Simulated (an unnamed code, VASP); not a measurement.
**Two plane-wave programs on Cd**

INCAR

```
SYSTEM = Cd
PREC = Accurate
ENCUT = 600
EDIFF = 1E-7
ISMEAR = -1
SIGMA = 0.05
LREAL = .False.
LASPH = .True.
NELM = 100
ALGO = Normal
ISIF = 3
LWAVE = .False.
LCHARG = .False.
GGA = B5
ALDAX = 1.0
AGGAX = 1.0
AGGAC = 1.0
ALDAC = 0.0
IBRION = 2
NSW = 40
EDIFFG = -0.01
```

The input KPOINTS:

```
Automatic mesh
0
Gamma
  10 10 10
  0 0 0
```

Contents of POSCAR:

```
Cd
1.0
   -1.7843220000      1.7843220000      1.7843220000
    1.7843220000     -1.7843220000      1.7843220000
    1.7843220000      1.7843220000     -1.7843220000
Cd
1
Direct
    0.0000000000      0.0000000000      0.0000000000
```

File input.yaml:

```yaml
crystal:
  lattice:
    - [-1.784322, 1.784322, 1.784322]
    - [1.784322, -1.784322, 1.784322]
    - [1.784322, 1.784322, -1.784322]
  atoms:
    - { symbol: Cd, position: [0.0, 0.0, 0.0] }
hamiltonian:
  xc: blyp
  pseudopotentials: { kind: paw }
kpoints:
  mp_grid: { grid: [10, 10, 10] }
scf:
  occupations: { method: fermi_dirac, width: 0.05 }
output:
  forces: true
  stress: true
  eigenvalues: true
  write_density: true
  write_potential: true
  elf: true
  volumetric_format: npy
relax:
  f_tol: 0.01
  max_steps: 40
  cell: { stress_tol: 0.05 }
```

This isn't the form of Cd at room conditions, which is hcp.

Alike in both runs: task relaxation of cell and atoms; functional BLYP; k mesh 10 × 10 × 10; occupations fermi-dirac, width 0.05 eV; no spin polarisation.

|  | VASP | unnamed code |
| --- | --- | --- |
| version | VASP 6.6.1 | unnamed code |
| potentials or method | VASP PAW PBE potentials, release 64 (Cd) | unnamed-code PAW |
| plane-wave cutoff (eV) | 600 | 420 |
| valence electrons in the cell | 12 | 20 |

VASP gave:

- gap on the k mesh at the Fermi level, each at its own relaxed structure (eV): none
- relaxed volume (Å³/atom): 28.00
- relaxed cell length with the largest relative difference (Å): 3.313
- energy change over the relaxation (meV/atom): -79

Question: What did the unnamed code give for the same quantities?

Answer: gap on the k mesh at the Fermi level, each at its own relaxed structure (eV): none; relaxed volume (Å³/atom): 27.84; relaxed cell length with the largest relative difference (Å): 3.307; energy change over the relaxation (meV/atom): -75.

A gap of «none» marks a metal or a gap that the smearing closes. The two sets of potentials don't hold the same shells in valence.

Caveats: the volume moved by over 15 %; the PAW data sets were made with another functional, which shifts forces and pressure a little (VASP); the plane-wave basis is chosen anew once the cell has moved, so the energies of steps on either side of that aren't comparable (unnamed code); the PAW data sets come from PBE, with cores solved anew for the run's functional, which leaves a small shift of forces and pressure (unnamed code).

Time and hardware:

|  | VASP | unnamed code |
| --- | --- | --- |
| wall time | not given | 5.1 s |
| run on | 1 core | 2 threads |
| processor | Intel Xeon Platinum 8488C (Sapphire Rapids) | Intel Xeon Platinum 8259CL (Skylake/Cascade Lake) |
| launch command | `mpirun -np 1 vasp_std > vasp.out` | `dft run input.yaml --threads 2 --pin off --max-ram 5632MiB --backend cpu --events-out ev --progress --plain --runs-dir out` |

Each time is that of a single run on a shared host, so it is rough. The unnamed code's time covers its whole relaxation, of 5 steps. The unnamed code was a development build. These times show the scale of the cost.
